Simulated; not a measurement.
## AuTe2

Level of theory: DFT, r²SCAN, scalar-relativistic, no spin polarisation; plane waves to 500 eV with PAW datasets, Γ-centred 10×10×8 mesh, 0.05 eV Gaussian smearing; PAW files: the program's generated set soft_2.

```
CELL_PARAMETERS angstrom
3.62566 -2.10005 0.00897
3.62566 2.10005 0.00897
0.00915 0.00000 5.17440
ATOMIC_POSITIONS crystal
Te 0.67371 0.67371 0.71147
Te 0.32629 0.32629 0.28853
Au 0.00000 0.00000 0.00000
```

The chain of runs began from a cell as deposited in COD, expanded in volume. The relaxation kept the space group but changed the cell's proportions, one axis by 4 % at equal volume, so the results may not describe the measured structure. At a tolerance of 0.15 Å the relaxed cell reads as P-3m1. The database's entry of this formula in the relaxed cell's space group, C2/m, has axes of 4.415 × 5.070 × 7.195 Å and 26.84 Å³/atom (1988), the relaxed one 4.200 × 5.174 × 7.251 Å and 26.27.

Cell and atoms are those of this level's equilibrium.

The cell has space group C2/m (read at 0.01 Å). In it the stress is -0.01, 0.00, -0.01, 0.00, -0.01, 0.00 GPa and the largest force component 0.003 eV/Å. Each change below starts from this cell, without further relaxation. Stress is in GPa, positive in compression, in the order xx, yy, zz, yz, xz, xy; energies are counted from the cell above and are free energies with the smearing's entropy, which match forces and stress in a metal.

Task: What happens when atom 2 (Te) is moved by 0.08 Å along z?

Result: The energy changes by 18.6 meV per cell, and the force on it along the shift is -0.461 eV/Å (−F/u = 5.76 eV/Å²). Stress: -0.52, -0.38, -0.37, 0.00, -0.20, 0.00.
```tsv
atom	Fx (eV/Å)	Fy	Fz
Te1	0.030	0.000	0.239
Te2	-0.048	0.000	-0.461
Au3	0.018	0.000	0.222
```
In a harmonic crystal the energy would rise by −½F·u = ½ × 5.76 × 0.08² eV = 18.4 meV, which matches.

Task: A single strain component, atoms carried along, gave the stress 0.53, 1.25, 0.62, 0.00, -0.19, 0.00. Which component, and about how large?

Result: An engineering strain of -1 % in yy; the energy changes by 3.0 meV per cell.

Task: All atoms and the cell are disturbed at random:
```xyz
3
Lattice="3.5901 -2.0727 0.0322 3.6019 2.0931 0.0167 0.0311 -0.0191 5.2022" Properties=species:S:1:pos:R:3 pbc="T T T"
Te    4.9986    0.0225    3.6591
Te    2.2970   -0.0523    1.4726
Au   -0.0725    0.0311    0.1193
```
Give the energy change, the stress and the forces.

Result: 143.6 meV per cell; stress 2.36, 3.52, 1.73, 1.05, -1.13, -0.58 GPa.
```
atom  Fx (eV/Å)      Fy      Fz
 Te1     -0.305   0.093   0.443
 Te2     -0.283   0.324   0.526
 Au3      0.587  -0.416  -0.970
```

These numbers lack spin–orbit coupling. The cell is a metal with an odd number of electrons, and spin polarisation wasn't tried.

Time and hardware: 4 timed runs behind this (r2SCAN single point; inputs of 3 atoms) took 32 s to 2.1 min of wall time each, on 4 threads of Arm Neoverse N1. Launch command: `dft run input.yaml --threads 4 --pin off --max-ram 7168MiB --backend cpu --events-out ev --progress --plain --runs-dir out`. The hosts were shared, and the program was a development build.
